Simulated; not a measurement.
## AgBiS2: computed properties

The calculation used DFT PBE, scalar-relativistic, plane waves, PAW.

Cutoff 420 eV; k points 12×12×12 on the computed 4-atom cell (Γ-centred); Gaussian smearing, width 0.02 eV; no spin polarisation.

The structure is relaxed at this level of theory with its symmetry kept. Whether it is the stable form of this composition wasn't checked.

The structure is trigonal, space group R-3m (No. 166). Conventional cell: a = 4.048 Å, b = 4.048 Å, c = 19.095 Å, α = 90.00°, β = 90.00°, γ = 120.00°. Ag (site symmetry -3m) has 6 S at 2.80 Å as nearest neighbours. Bi (site symmetry -3m) is surrounded by 6 S at 2.86 Å. Around S (site symmetry 3m) lie 3 Ag at 2.80 Å and 3 Bi at 2.86 Å.

| Quantity | Value |
| --- | --- |
| Volume per atom | 22.58 Å³ |
| Formation energy from the elements' standard states (uncorrected) | -0.236 eV/atom |
| Kohn–Sham band gap | 0.49 eV |
| Löwdin character of the top 1 eV of the valence band | S 3p 66 %, Ag 4d 21 % |
| Löwdin character of the lowest 1 eV of the conduction band | Bi 6p 52 %, S 3p 16 %, Ag 5s 15 %, S 3s 10 %, unprojected 5 % |
| Bader charges (e) | Ag (1 in the cell) 0.44, Bi (1 in the cell) 1.24, S (2 in the cell) -0.84 |

Spin-orbit coupling is left out, which matters for the bands of heavy elements.

Cost: 1 run of about 1.9 core-minutes, on Arm Neoverse V1 (shared hosts).